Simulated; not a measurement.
A relaxation computed with an electronic-structure code, from input to last step.

```yaml
crystal:
  lattice:
    - [-3.8876224258, 6.7335595621, 6.38084243]
    - [-3.8876224257, -6.7335595621, 6.38084243]
    - [7.7752448516, 1.0e-10, 6.38084243]
  atoms:
    - { symbol: In, position: [0.3333489463, 0.500015613, 0.1666822796] }
    - { symbol: Al, position: [0.6666822796, 0.3333489463, 1.5613e-05] }
    - { symbol: Al, position: [1.5613e-05, 0.6666822796, 0.3333489463] }
    - { symbol: Al, position: [0.1666822796, 0.3333489463, 0.500015613] }
    - { symbol: Al, position: [0.500015613, 0.6666822796, 0.8333489463] }
    - { symbol: Al, position: [0.1666822796, 0.8333489463, 1.5613e-05] }
    - { symbol: Al, position: [0.500015613, 0.1666822796, 0.3333489463] }
    - { symbol: Al, position: [0.8333489463, 0.500015613, 0.6666822796] }
    - { symbol: Al, position: [0.8333489463, 1.5613e-05, 0.1666822796] }
    - { symbol: Al, position: [0.3333489463, 1.5613e-05, 0.6666822796] }
    - { symbol: Al, position: [0.6666822796, 0.8333489463, 0.500015613] }
    - { symbol: Al, position: [1.5613e-05, 0.1666822796, 0.8333489463] }
    - { symbol: Al, position: [0.3333489463, 0.6666822796, 0.500015613] }
    - { symbol: Al, position: [0.6666822796, 0.500015613, 0.3333489463] }
    - { symbol: Al, position: [1.5613e-05, 0.8333489463, 0.6666822796] }
    - { symbol: Al, position: [0.1666822796, 0.500015613, 0.8333489463] }
    - { symbol: Al, position: [0.500015613, 0.8333489463, 0.1666822796] }
    - { symbol: Al, position: [0.1666822796, 1.5613e-05, 0.3333489463] }
    - { symbol: Al, position: [0.500015613, 0.3333489463, 0.6666822796] }
    - { symbol: Al, position: [0.8333489463, 0.6666822796, 1.5613e-05] }
    - { symbol: Al, position: [0.8333489463, 0.1666822796, 0.500015613] }
    - { symbol: Al, position: [0.3333489463, 0.1666822796, 1.5613e-05] }
    - { symbol: Al, position: [0.6666822796, 1.5613e-05, 0.8333489463] }
    - { symbol: Al, position: [1.5613e-05, 0.3333489463, 0.1666822796] }
    - { symbol: P, position: [0.4583177204, 0.624984387, 0.2916510537] }
    - { symbol: P, position: [0.7916510537, 0.4583177204, 0.124984387] }
    - { symbol: P, position: [0.124984387, 0.7916510537, 0.4583177204] }
    - { symbol: P, position: [0.2916510537, 0.4583177204, 0.624984387] }
    - { symbol: P, position: [0.624984387, 0.7916510537, 0.9583177204] }
    - { symbol: P, position: [0.2916510537, 0.9583177204, 0.124984387] }
    - { symbol: P, position: [0.624984387, 0.2916510537, 0.4583177204] }
    - { symbol: P, position: [0.9583177204, 0.624984387, 0.7916510537] }
    - { symbol: P, position: [0.9583177204, 0.124984387, 0.2916510537] }
    - { symbol: P, position: [0.4583177204, 0.124984387, 0.7916510537] }
    - { symbol: P, position: [0.7916510537, 0.9583177204, 0.624984387] }
    - { symbol: P, position: [0.124984387, 0.2916510537, 0.9583177204] }
    - { symbol: P, position: [0.4583177204, 0.7916510537, 0.624984387] }
    - { symbol: P, position: [0.7916510537, 0.624984387, 0.4583177204] }
    - { symbol: P, position: [0.124984387, 0.9583177204, 0.7916510537] }
    - { symbol: P, position: [0.2916510537, 0.624984387, 0.9583177204] }
    - { symbol: P, position: [0.624984387, 0.9583177204, 0.2916510537] }
    - { symbol: P, position: [0.2916510537, 0.124984387, 0.4583177204] }
    - { symbol: P, position: [0.624984387, 0.4583177204, 0.7916510537] }
    - { symbol: P, position: [0.9583177204, 0.7916510537, 0.124984387] }
    - { symbol: P, position: [0.9583177204, 0.2916510537, 0.624984387] }
    - { symbol: P, position: [0.4583177204, 0.2916510537, 0.124984387] }
    - { symbol: P, position: [0.7916510537, 0.124984387, 0.9583177204] }
    - { symbol: P, position: [0.124984387, 0.4583177204, 0.2916510537] }
  host:
    lattice:
      - [3.8876224258, 0.0, 0.0]
      - [-1.9438112129, 3.366779781, 0.0]
      - [0.0, 0.0, 6.38084243]
    atoms:
      - { symbol: Al, position: [0.3333333333, 0.6666666667, 4.68389e-05] }
      - { symbol: Al, position: [0.6666666667, 0.3333333333, 0.5000468389] }
      - { symbol: P, position: [0.3333333333, 0.6666666667, 0.3749531611] }
      - { symbol: P, position: [0.6666666667, 0.3333333333, 0.8749531611] }
basis:
  ecutwfc: 420
  xc_grid: 2
kpoints:
  mp_grid: { grid: [2, 2, 2], shift: [0.5, 0.5, 0.5] }
hamiltonian:
  xc: pbe
scf:
  occupations: { method: gaussian, width: 0.01 }
output:
  forces: true
  stress: false
  eigenvalues: true
  charged_corrections:
    defect_position: [0.33334895, 0.50001561, 0.16668228]
    epsilon: [[10.2176, 0.0, 0.0], [0.0, 10.2176, 0.0], [0.0, 0.0, 10.9917]]
relax:
  adjacent_minimum: "off"
  f_tol: 0.025
  max_steps: 45
```

```bash
dft run input.yaml --threads 4 --pin off --max-ram 10240MiB --backend cpu --events-out ev --progress --plain --runs-dir out
```

Theory: DFT PBE, scalar-relativistic, plane waves, PAW.

The cell holds a point defect: In on a Al site (b), neutral.

Of 4 frames 4 are shown, positions in Å and forces in eV/Å; the SCF threshold varies from step to step.

```xyz
48
Lattice="-3.8876 6.7336 6.3808 -3.8876 -6.7336 6.3808 7.7752 0.0000 6.3808" Properties=species:S:1:pos:R:3:forces:R:3 pbc="T T T" step=1 free_energy_over_end_meV_per_atom=10.52
In   -1.9438   -1.1223    6.3811    0.0000    0.0000    0.1061
Al   -3.8876    2.2445    6.3811    0.0190    0.0263   -0.0220
Al    0.0000   -4.4890    6.3811    0.0383    0.0009   -0.0233
Al    1.9438   -1.1223    6.3811    0.0133   -0.0296   -0.0220
Al    1.9438   -1.1223   12.7620   -0.0184   -0.0336   -0.0233
Al   -3.8876   -4.4890    6.3811   -0.0323    0.0033   -0.0220
Al    0.0000    2.2445    6.3811   -0.0199    0.0327   -0.0233
Al    0.0000    2.2445   12.7620   -0.0114    0.0009    0.0025
Al   -1.9438    5.6113    6.3811    0.0049   -0.0103    0.0025
Al    3.8876    2.2445    6.3811    0.0065    0.0094    0.0025
Al   -1.9438   -1.1223   12.7620    0.0000    0.0000   -0.0150
Al    5.8314   -1.1223    6.3811    0.0000    0.0000   -0.0189
Al    0.0000   -2.2445    9.5716   -0.0207    0.0118    0.0391
Al   -1.9438    1.1223    9.5716    0.0001   -0.0238    0.0391
Al    1.9438   -5.6113    9.5716    0.0054   -0.0017    0.0030
Al    3.8876   -2.2445    9.5716   -0.0293   -0.0235    0.0097
Al   -3.8876   -2.2445    9.5716    0.0205    0.0120    0.0391
Al    1.9438    1.1223    3.1907   -0.0006   -0.0012   -0.0013
Al    1.9438    1.1223    9.5716    0.0013    0.0001   -0.0013
Al   -5.8314    1.1223    9.5716   -0.0008    0.0011   -0.0013
Al    0.0000    4.4890    9.5716   -0.0012    0.0056    0.0030
Al   -1.9438    1.1223    3.1907   -0.0057    0.0371    0.0097
Al    3.8876    4.4890    9.5716   -0.0042   -0.0038    0.0030
Al    0.0000   -2.2445    3.1907    0.0350   -0.0137    0.0097
P    -1.9438   -1.1223    8.7734    0.0000    0.0000    1.8142
P    -3.8876    2.2445    8.7734    0.0001   -0.0119   -0.0123
P     0.0000   -4.4890    8.7734   -0.0098    0.0078   -0.0051
P     1.9438   -1.1223    8.7734   -0.0103    0.0058   -0.0123
P     1.9438   -1.1223   15.1542    0.0117    0.0046   -0.0051
P    -3.8876   -4.4890    8.7734    0.0102    0.0060   -0.0123
P     0.0000    2.2445    8.7734   -0.0019   -0.0124   -0.0051
P     0.0000    2.2445   15.1542    0.0032    0.0000   -0.0040
P    -1.9438    5.6113    8.7734   -0.0016    0.0028   -0.0040
P     3.8876    2.2445    8.7734   -0.0016   -0.0028   -0.0040
P    -1.9438   -1.1223   15.1542    0.0000    0.0000    0.0000
P     5.8314   -1.1223    8.7734    0.0000    0.0000    0.0153
P     0.0000   -2.2445   11.9638   -0.0017   -0.0035    0.0057
P    -1.9438    1.1223   11.9638    0.0039    0.0003    0.0057
P     1.9438   -5.6113   11.9638   -0.0051   -0.0083    0.0041
P     3.8876   -2.2445   11.9638   -1.5225   -0.8776   -0.6297
P    -3.8876   -2.2445   11.9638   -0.0022    0.0032    0.0057
P     1.9438    1.1223    5.5829   -0.0125   -0.0086   -0.0005
P     1.9438    1.1223   11.9638    0.0137   -0.0065   -0.0005
P    -5.8314    1.1223   11.9638   -0.0012    0.0152   -0.0005
P     0.0000    4.4890   11.9638    0.0097   -0.0003    0.0041
P    -1.9438    1.1223    5.5829    0.0012    1.7573   -0.6297
P     3.8876    4.4890   11.9638   -0.0046    0.0086    0.0041
P     0.0000   -2.2445    5.5829    1.5213   -0.8797   -0.6297
48
Lattice="-3.8876 6.7336 6.3808 -3.8876 -6.7336 6.3808 7.7752 0.0000 6.3808" Properties=species:S:1:pos:R:3:forces:R:3 pbc="T T T" step=2 free_energy_over_end_meV_per_atom=0.18
In   -1.9438   -1.1223    6.3863    0.0000    0.0000    0.0354
Al   -3.9071    2.2808    6.3747    0.0809   -0.0757   -0.0069
Al    0.0171   -4.5221    6.3866    0.0084    0.0970   -0.0079
Al    1.9850   -1.1236    6.3747   -0.1060   -0.0322   -0.0069
Al    1.9066   -1.1206   12.7674    0.0798   -0.0558   -0.0079
Al   -3.9093   -4.5241    6.3747    0.0251    0.1079   -0.0069
Al    0.0201    2.2759    6.3866   -0.0882   -0.0412   -0.0079
Al    0.0126    2.2418   12.7639   -0.0388   -0.0092    0.0052
Al   -1.9478    5.6236    6.3831    0.0274   -0.0291    0.0052
Al    3.8790    2.2349    6.3831    0.0115    0.0382    0.0052
Al   -1.9438   -1.1223   12.7774    0.0000    0.0000   -0.0872
Al    5.8314   -1.1223    6.3824    0.0000    0.0000   -0.0533
Al    0.0194   -2.2599    9.6048   -0.0563    0.0342   -0.0380
Al   -1.9402    1.1467    9.6048   -0.0014   -0.0658   -0.0380
Al    1.9442   -5.6145    9.5699   -0.0104   -0.0064   -0.0019
Al    3.8748   -2.2565    9.5344    0.0016    0.0123    0.0794
Al   -3.9106   -2.2536    9.6048    0.0577    0.0317   -0.0380
Al    1.9438    1.1270    3.1891   -0.0104   -0.0063    0.0177
Al    1.9397    1.1199    9.5699    0.0106   -0.0059    0.0177
Al   -5.8273    1.1199    9.5699   -0.0002    0.0122    0.0177
Al    0.0026    4.4910    9.5699    0.0108   -0.0058   -0.0019
Al   -1.9478    1.1394    3.1535    0.0098   -0.0075    0.0794
Al    3.8847    4.4903    9.5699   -0.0003    0.0123   -0.0019
Al    0.0168   -2.2496    3.1535   -0.0114   -0.0048    0.0794
P    -1.9438   -1.1223    8.9218    0.0000    0.0000   -0.0033
P    -3.8848    2.2376    8.7648   -0.0082   -0.0130   -0.0505
P     0.0034   -4.4926    8.7772   -0.0233    0.0279   -0.0133
P     1.9364   -1.1213    8.7648   -0.0072    0.0136   -0.0505
P     1.9391   -1.1234   15.1581    0.0358    0.0062   -0.0133
P    -3.8830   -4.4831    8.7648    0.0154   -0.0006   -0.0505
P     0.0014    2.2492    8.7772   -0.0125   -0.0341   -0.0133
P     0.0020    2.2293   15.1490    0.0224    0.0227   -0.0259
P    -1.9317    5.6206    8.7681   -0.0308    0.0081   -0.0259
P     3.8735    2.2504    8.7681    0.0084   -0.0307   -0.0259
P    -1.9438   -1.1223   15.1614    0.0000    0.0000   -0.0120
P     5.8314   -1.1223    8.7707    0.0000    0.0000    0.0712
P    -0.0170   -2.2574   11.9836    0.0109    0.0012    0.0332
P    -1.9242    1.1139   11.9836   -0.0065    0.0089    0.0332
P     1.9233   -5.6238   11.9565    0.0065   -0.0501    0.0501
P     3.7707   -2.3110   11.9125   -0.0664   -0.0355   -0.0210
P    -3.8902   -2.2233   11.9836   -0.0044   -0.0101    0.0332
P     1.9409    1.1208    5.5796   -0.0198   -0.0036   -0.0037
P     1.9465    1.1205   11.9605    0.0131   -0.0154   -0.0037
P    -5.8312    1.1255   11.9605    0.0068    0.0190   -0.0037
P     0.0211    4.4775   11.9565    0.0401    0.0307    0.0501
P    -1.9429    1.2568    5.5316    0.0025    0.0753   -0.0210
P     3.8870    4.5131   11.9565   -0.0466    0.0194    0.0501
P     0.1160   -2.3126    5.5316    0.0640   -0.0398   -0.0210
48
Lattice="-3.8876 6.7336 6.3808 -3.8876 -6.7336 6.3808 7.7752 0.0000 6.3808" Properties=species:S:1:pos:R:3:forces:R:3 pbc="T T T" step=3 free_energy_over_end_meV_per_atom=0.01
In   -1.9438   -1.1223    6.3840    0.0000    0.0000   -0.0039
Al   -3.9028    2.2733    6.3718    0.0133   -0.0179   -0.0019
Al    0.0172   -4.5140    6.3889   -0.0006    0.0185    0.0083
Al    1.9763   -1.1235    6.3718   -0.0221   -0.0025   -0.0019
Al    1.9136   -1.1247   12.7697    0.0163   -0.0087    0.0083
Al   -3.9049   -4.5165    6.3718    0.0089    0.0204   -0.0019
Al    0.0130    2.2719    6.3889   -0.0157   -0.0098    0.0083
Al    0.0094    2.2420   12.7636   -0.0098   -0.0016    0.0027
Al   -1.9464    5.6207    6.3828    0.0063   -0.0077    0.0027
Al    3.8808    2.2376    6.3828    0.0036    0.0093    0.0027
Al   -1.9438   -1.1223   12.7657    0.0000    0.0000   -0.0210
Al    5.8314   -1.1223    6.3890    0.0000    0.0000   -0.0198
Al    0.0157   -2.2542    9.6017   -0.0032    0.0036   -0.0065
Al   -1.9432    1.1407    9.6017   -0.0015   -0.0045   -0.0065
Al    1.9419   -5.6142    9.5713   -0.0018   -0.0102   -0.0004
Al    3.8705   -2.2528    9.5381   -0.0006    0.0027    0.0091
Al   -3.9039   -2.2532    9.6017    0.0047    0.0010   -0.0065
Al    1.9425    1.1247    3.1911   -0.0041   -0.0038    0.0054
Al    1.9423    1.1199    9.5720    0.0053   -0.0017    0.0054
Al   -5.8286    1.1222    9.5720   -0.0012    0.0055    0.0054
Al    0.0035    4.4888    9.5713    0.0097    0.0035   -0.0004
Al   -1.9424    1.1412    3.1573    0.0026   -0.0008    0.0091
Al    3.8860    4.4922    9.5713   -0.0079    0.0067   -0.0004
Al    0.0157   -2.2552    3.1573   -0.0020   -0.0019    0.0091
P    -1.9438   -1.1223    8.9166    0.0000    0.0000    0.0038
P    -3.8860    2.2335    8.7594    0.0026   -0.0019   -0.0134
P    -0.0005   -4.4883    8.7788   -0.0019    0.0075   -0.0045
P     1.9334   -1.1182    8.7594   -0.0029   -0.0013   -0.0134
P     1.9447   -1.1222   15.1597    0.0074   -0.0021   -0.0045
P    -3.8789   -4.4821    8.7594    0.0003    0.0032   -0.0134
P    -0.0004    2.2437    8.7788   -0.0055   -0.0054   -0.0045
P     0.0010    2.2334   15.1487    0.0091    0.0012   -0.0056
P    -1.9347    5.6177    8.7678   -0.0056    0.0073   -0.0056
P     3.8775    2.2492    8.7678   -0.0035   -0.0084   -0.0056
P    -1.9438   -1.1223   15.1542    0.0000    0.0000    0.0053
P     5.8314   -1.1223    8.7817    0.0000    0.0000    0.0267
P    -0.0122   -2.2555   11.9827   -0.0051    0.0020    0.0093
P    -1.9282    1.1172   11.9827    0.0008   -0.0054    0.0093
P     1.9269   -5.6258   11.9621   -0.0029   -0.0204    0.0091
P     3.7680   -2.3115   11.9096   -0.0115   -0.0040    0.0025
P    -3.8910   -2.2284   11.9827    0.0043    0.0034    0.0093
P     1.9378    1.1228    5.5818   -0.0091   -0.0056   -0.0112
P     1.9463    1.1168   11.9626    0.0095   -0.0051   -0.0112
P    -5.8280    1.1272   11.9626   -0.0003    0.0107   -0.0112
P     0.0210    4.4816   11.9621    0.0191    0.0077    0.0091
P    -1.9421    1.2593    5.5288    0.0023    0.0120    0.0025
P     3.8836    4.5110   11.9621   -0.0162    0.0127    0.0091
P     0.1178   -2.3146    5.5288    0.0092   -0.0080    0.0025
48
Lattice="-3.8876 6.7336 6.3808 -3.8876 -6.7336 6.3808 7.7752 0.0000 6.3808" Properties=species:S:1:pos:R:3:forces:R:3 pbc="T T T" step=4 free_energy_over_end_meV_per_atom=0.00
In   -1.9438   -1.1223    6.3830    0.0000    0.0000   -0.0023
Al   -3.9015    2.2717    6.3696   -0.0004   -0.0004   -0.0010
Al    0.0171   -4.5122    6.3910   -0.0005    0.0001    0.0052
Al    1.9743   -1.1238    6.3696   -0.0001    0.0005   -0.0010
Al    1.9152   -1.1255   12.7719    0.0003    0.0003    0.0052
Al   -3.9042   -4.5146    6.3696    0.0005   -0.0001   -0.0010
Al    0.0115    2.2709    6.3910    0.0001   -0.0004    0.0052
Al    0.0096    2.2413   12.7631   -0.0012    0.0007   -0.0007
Al   -1.9459    5.6212    6.3822    0.0000   -0.0014   -0.0007
Al    3.8801    2.2378    6.3822    0.0012    0.0007   -0.0007
Al   -1.9438   -1.1223   12.7635    0.0000    0.0000   -0.0029
Al    5.8314   -1.1223    6.3920    0.0000    0.0000   -0.0006
Al    0.0154   -2.2531    9.6018    0.0020    0.0005    0.0001
Al   -1.9441    1.1399    9.6018   -0.0014    0.0015    0.0001
Al    1.9419   -5.6151    9.5720    0.0001   -0.0050    0.0008
Al    3.8690   -2.2526    9.5388    0.0001    0.0015   -0.0033
Al   -3.9028   -2.2536    9.6018   -0.0006   -0.0020    0.0001
Al    1.9412    1.1249    3.1904   -0.0022   -0.0006    0.0006
Al    1.9428    1.1187    9.5712    0.0016   -0.0016    0.0006
Al   -5.8278    1.1232    9.5712    0.0006    0.0022    0.0006
Al    0.0043    4.4893    9.5720    0.0043    0.0025    0.0008
Al   -1.9415    1.1425    3.1579    0.0013   -0.0009   -0.0033
Al    3.8853    4.4926    9.5720   -0.0043    0.0024    0.0008
Al    0.0163   -2.2566    3.1579   -0.0014   -0.0007   -0.0033
P    -1.9438   -1.1223    8.9163    0.0000    0.0000   -0.0014
P    -3.8851    2.2330    8.7564   -0.0004   -0.0004    0.0009
P    -0.0008   -4.4873    8.7802   -0.0001    0.0001   -0.0011
P     1.9326   -1.1187    8.7564   -0.0002    0.0005    0.0009
P     1.9457   -1.1224   15.1611    0.0001    0.0000   -0.0011
P    -3.8789   -4.4811    8.7564    0.0006   -0.0001    0.0009
P    -0.0011    2.2430    8.7802    0.0000   -0.0001   -0.0011
P     0.0014    2.2335   15.1481    0.0020   -0.0009    0.0015
P    -1.9350    5.6180    8.7672   -0.0002    0.0022    0.0015
P     3.8774    2.2488    8.7672   -0.0018   -0.0013    0.0015
P    -1.9438   -1.1223   15.1531    0.0000    0.0000    0.0009
P     5.8314   -1.1223    8.7869    0.0000    0.0000    0.0002
P    -0.0116   -2.2549   11.9836   -0.0010    0.0001   -0.0009
P    -1.9290    1.1174   11.9836    0.0004   -0.0009   -0.0009
P     1.9268   -5.6276   11.9637   -0.0006    0.0002   -0.0013
P     3.7669   -2.3110   11.9093   -0.0003   -0.0004    0.0014
P    -3.8909   -2.2293   11.9836    0.0006    0.0008   -0.0009
P     1.9357    1.1227    5.5804   -0.0007   -0.0006   -0.0003
P     1.9475    1.1150   11.9612    0.0008   -0.0003   -0.0003
P    -5.8270    1.1291   11.9612   -0.0002    0.0009   -0.0003
P     0.0227    4.4824   11.9637    0.0001   -0.0006   -0.0013
P    -1.9411    1.2600    5.5285   -0.0002    0.0005    0.0014
P     3.8820    4.5120   11.9637    0.0004    0.0004   -0.0013
P     0.1180   -2.3158    5.5285    0.0005   -0.0001    0.0014
```

It took 43 s on 4 threads of Intel(R) Xeon(R) Platinum 8259CL CPU @ 2.50GHz (Skylake/Cascade Lake) (shared host), peak memory 1.8 GiB.